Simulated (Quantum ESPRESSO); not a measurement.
Runs of Quantum ESPRESSO 7.5 on BiBrO. It takes space group P4/nmm (No. 129, tetragonal). Conventional cell: a = 3.916 Å, b = 3.916 Å, c = 8.077 Å, α = 90.00°, β = 90.00°, γ = 90.00°. Bi (site symmetry 4mm) is surrounded by 4 O at 2.32 Å. Br (site symmetry 4mm) is surrounded by 4 Bi at 3.18 Å and 4 O at 3.42 Å. Around O (site symmetry -4m2) lie 4 Bi at 2.32 Å. 

| task | level | potentials or basis | cell | cutoff (eV) | form of the LDA correlation | pressure (GPa) | largest force (eV/Å) |
| --- | --- | --- | --- | --- | --- | --- | --- |
| phonons | LDA | JTH 2.0 LDA | relaxed | 707 | PW92 | 0.0 | - |
| dielectric tensor | WC | PseudoDojo 0.4.1 SR PBE standard | as given | 1143 | - | 0.7 | (a) |
| phonons | PBEsol | PseudoDojo 0.4.1 SR PBEsol standard | relaxed | 1143 | - | 0.0 | - |
| dielectric tensor | AM05 | PseudoDojo 0.4.1 SR PBE standard | as given | 1143 | - | 1.2 | (b) |
| dielectric tensor | BLYP | PseudoDojo 0.4.1 SR PBE standard | as given | 1143 | - | 8.7 | 0.73 |

Alike in all rows: no spin polarisation; k mesh 4 × 4 × 2, shifted; smearing fermi-dirac 0.05 eV.

Estimate the missing entries.

(a) 0.28; (b) 0.21.

Caveats: the potentials were made for another functional, which shifts forces and pressure (some runs); the layers were relaxed without a dispersion term, so their spacing and the soft interlayer modes are unreliable (some runs); the cell is more than 3 GPa from zero pressure, which shifts response properties (some runs).

Run times: 5 timed runs behind this took 15 to 24 min of wall time each (median 18 min), on 1 to 4 threads or MPI ranks of Intel Xeon at 2.5 GHz (Skylake/Cascade Lake). Among them: LDA phonon run, 23 min on 4 MPI ranks; PBEsol phonon run, 24 min on 4 MPI ranks. Each time covers all that its run computed. The hosts were shared, so the times are rough.
